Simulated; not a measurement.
A run on Ga2Se3 that went wrong

The input below was meant for crystalline Ga2Se3, with PBE, plane waves and PAW.

```yaml
crystal:
  lattice:
    - [3.33, -5.825, 0.0]
    - [3.33, 5.825, 0.0]
    - [-2.07131, 0.0, 6.32971]
  atoms:
    - { symbol: Ga, position: [0.2131, 0.7267, 0.9967] }
    - { symbol: Ga, position: [0.7267, 0.2131, 0.4967], spin: 2.0 }
    - { symbol: Ga, position: [0.5798, 0.4202, 0.0] }
    - { symbol: Ga, position: [0.4202, 0.5798, 0.5] }
    - { symbol: Se, position: [0.6161, 0.1017, 0.1073] }
    - { symbol: Se, position: [0.1017, 0.6161, 0.6073] }
    - { symbol: Se, position: [0.2504, 0.414, 0.1116] }
    - { symbol: Se, position: [0.414, 0.2504, 0.6116] }
    - { symbol: Se, position: [0.9481, 0.7895, 0.1368] }
    - { symbol: Se, position: [0.7895, 0.9481, 0.6368] }
basis:
  ecutwfc: 420
kpoints:
  mp_grid: { grid: [6, 6, 4] }
hamiltonian:
  xc: pbe
scf:
  occupations: { method: gaussian, width: 0.02 }
output:
  forces: true
  stress: true
  eigenvalues: true
  populations: true
magnetization:
  spin_polarized: false
```

Command:

```bash
dft run input.yaml --threads 2 --pin off --max-ram 5120MiB --backend cpu --events-out ev --progress --plain --runs-dir out
```

The program printed:

```text
Error: inconsistent input (magnetization.spin_polarized): false but per-atom `spin:`, `per_species`, `initial_magnetization`, `magnetic_field`, or `spin_locking` is set
```

Question: What is wrong, and how is it cured?

Answer: The fault is starting moments without spin polarisation. Moments need two spin channels. The cure is the moments removed, as this run is meant to be without spin (a magnetic crystal would need spin polarisation switched on instead).

Mended input, as a difference:

```diff
 crystal:
   atoms:
-    - { symbol: Ga, position: [0.7267, 0.2131, 0.4967], spin: 2.0 }
+    - { symbol: Ga, position: [0.7267, 0.2131, 0.4967] }
-magnetization:
-  spin_polarized: false
```

With the mended input the run converges and gives a largest force of 0.484 eV/Å, a gap on the mesh of 1.20 eV.

The mended run took 96 s on 2 threads of Intel(R) Xeon(R) Processor @ 2.50GHz (Skylake/Cascade Lake), with other jobs on the host, peak memory 1 GiB.